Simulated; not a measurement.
A run of the program is set up as follows.

File input:

```
crystal:
  lattice:
    - [2.9194, 0.0, 0.0]
    - [-1.4597, 2.5282745638, 0.0]
    - [0.0, 0.0, 4.713]
  atoms:
    - { symbol: Ti, position: [0.3333333333, 0.6666666667, 0.72126] }
    - { symbol: Ti, position: [0.6666666667, 0.3333333333, 0.27874] }
    - { symbol: O, position: [0.0, 0.0, 0.0] }
hamiltonian:
  xc: { exchange: pbe, correlation: pbe, exx: { coeff: 0.25, omega: 0.2 } }
  pseudopotentials: { kind: paw }
kpoints:
  mp_grid: { grid: [5, 5, 3] }
scf:
  occupations: { method: fermi_dirac, width: 0.05 }
output:
  forces: true
  stress: true
  eigenvalues: true
  write_density: true
  write_potential: true
  elf: true
  volumetric_format: npy
```

(1) Predict the band gap on the k mesh.

(2) Predict the pressure.

## Answers

(1) none (metal or under the smearing width).

(2) 6.0 GPa.

Caveat: the k mesh is coarse (spacing up to 0.50 Å⁻¹), so the values aren't converged, least of all with exact exchange; the PAW data sets come from PBE, with cores solved anew for the run's functional, which leaves a small shift of forces and pressure; the thresholds are loose for stress.

A run of the calculation behind this (3 atoms in its input) took 9.4 s of wall time on 2 threads of Intel Xeon Platinum 8559C (Emerald Rapids), with a peak memory of 0.69 GiB. Launch command: `dft run input.yaml --threads 2 --pin off --max-ram 5632MiB --backend cpu --events-out ev --progress --plain --runs-dir out`. The host was shared, and the program was a development build.
